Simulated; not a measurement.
# One atom moved along a line in MoN2

All numbers below come from DFT PBE, scalar-relativistic, plane waves, PAW. The runs took a 420 eV cutoff, a Γ-centred 12×12×18 mesh and Gaussian smearing (0.15 eV). No spin polarisation. Energies are free energies at this smearing, counted from the undisturbed cell; pressure is positive in compression.

The starting cell (relaxed at this level; with this scan's settings it stands at 0.1 GPa; it needn't be the usual structure):

```
CELL_PARAMETERS angstrom
4.33306 0.00000 0.00000
0.00000 4.33306 0.00000
0.00000 0.00000 2.75189
ATOMIC_POSITIONS crystal
Mo 0.50000 0.50000 0.00000
Mo 0.00000 0.00000 0.00000
N 0.88790 0.38790 0.50000
N 0.11210 0.61210 0.50000
N 0.38790 0.11210 0.50000
N 0.61210 0.88790 0.50000
```

Atom 3 (N) is moved by x along the Cartesian unit vector (0.000, 1.000, 0.000); the cell and all other atoms stay fixed. The cell is metallic on the mesh throughout.

Task: Over the sampled range (-0.1000 to 0.0667), is the undisturbed cell the lowest point?

Result: Yes, every other sampled point lies higher.

The scan:

```tsv
x (Å)	ΔE (meV/cell)
-0.1000	126.6
-0.0333	14.6
0.0000	0.0
0.0667	60.4
```

Cost: 4 runs of about 3.3 core-minutes in all, on Intel Xeon 6975P-C (Granite Rapids) (shared hosts).